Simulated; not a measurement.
InO: energy along a strain

InO, P-6m2, a = 3.430 Å, c = 15.852 Å. The cell holds a free layer, 11 Å of vacuum away from its images, not a bulk crystal. The program: PBE+D3(BJ), PAW, 420 eV, Γ-centred 12×12×2 mesh on 4 atoms, Gaussian smearing 0.05 eV; no spin polarisation. Cell vectors (Å): 3.430 0.000 0.000; -1.715 2.970 0.000; 0.000 0.000 15.852. The cell is strained by x per cent times the pattern (0 0 0 0 0 1) in the order xx yy zz yz xz xy (engineering shears), with fractional coordinates held. y is the free energy over the start, V0 = 40.373 Å³/atom. Symmetry makes y even in x. Points with a strain past 8.5 % were computed too (4) and aren't used here.

| x (%) | y (meV/atom) |
| --- | --- |
| -7.50 | 20.59 |
| 0.00 | 0.00 |
| 1.87 | 1.28 |
| 3.75 | 5.13 |
| 5.62 | ? |

Task: Fit y = c2 x² + c4 x⁴ to the other rows, get the stiffness along the pattern, and predict the missing energy.

Result: Least squares on the rows shown. y = 0.36453 x² + 2.6875×10⁻⁵ x⁴. The clamped-ion stiffness p·C·p = 2 × 3.645 eV × 160.2 / 40.373 Å³ = 29 GPa, which is C66 in these axes. The vacuum dilutes this figure; times the height of the cell it is 46 N/m for the layer. At x = 5.62 the fit asked for gives 11.54 meV/atom. The run gave 11.53 meV/atom, so the fit is 0.01 meV/atom too high, a small miss on the scale of the series.

Cost: 9 runs of about 2.3 core-minutes in all, on AMD EPYC 9R45 (Zen 5) (shared hosts).